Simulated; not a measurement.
## Al on a Si site + Si on an Al site in YbAl2Si2

Computed with a plane-wave PAW code (scalar-relativistic, PAW set soft_2): PBE, no spin polarisation, 420 eV cutoff, k-mesh 3×3×3.

The relaxed host crystal (no gap at this level of theory):

```xyz
5
Lattice="4.1638 0.0000 0.0000 -2.0819 3.6060 0.0000 0.0000 0.0000 6.7351" Properties=species:S:1:pos:R:3 pbc="T T T"
Al    2.0819    1.2020    2.4339
Al    0.0000    2.4040    4.3012
Si    2.0819    1.2020    5.0184
Si    0.0000    2.4040    1.7167
Yb    0.0000    0.0000    0.0000
```

Supercell of 20 atoms, rows of the matrix [[1,0,-1],[1,0,1],[-2,-2,0]] times the cell vectors; Al on a Si site at (0.667, 0.333, 0.745); Si on an Al site at (-0.333, -0.667, 0.361) in fractions of the cell above. Atoms are relaxed at the host's cell, from a start shaken by 0.03 Å near the defect.

Distances from the Al atom (Å), by shell of the perfect crystal:

| shell | perfect crystal | relaxed, charge 0 |
| --- | --- | --- |
| 3 Al | 2.51 | 2.54 (2.53 to 2.55) |
| 1 Al | 2.58 | 2.68 |
| 3 Yb | 2.95 | 2.95 (2.93 to 2.96) |

```tsv
charge	gap of the cell on the mesh (eV)
0	0.00
```

Formation energy of the neutral defect: 1.72 eV; no atoms are exchanged with the outside, so it hangs on no chemical potential.

Caveats: 4f shell without a U, which puts 4f levels too near the Fermi level; small supercell, so energies and levels can be off by tenths of an eV; one random start near the defect, so other minima are possible.

Wall times, where recorded: PBE single point (20 atoms), 4.2 s; PBE cell relaxation (5 atoms), 7 s; PBE relaxation (20 atoms), 54 s. They ran on 8 threads of Arm Neoverse V2. Launch command: `dft run input.yaml --threads 8 --pin off --max-ram 14336MiB --backend cpu --events-out ev --progress --plain --runs-dir out`. The times give a sense of scale, and aren't a controlled comparison. The machines were shared, so the times are rough. The program was a development build.
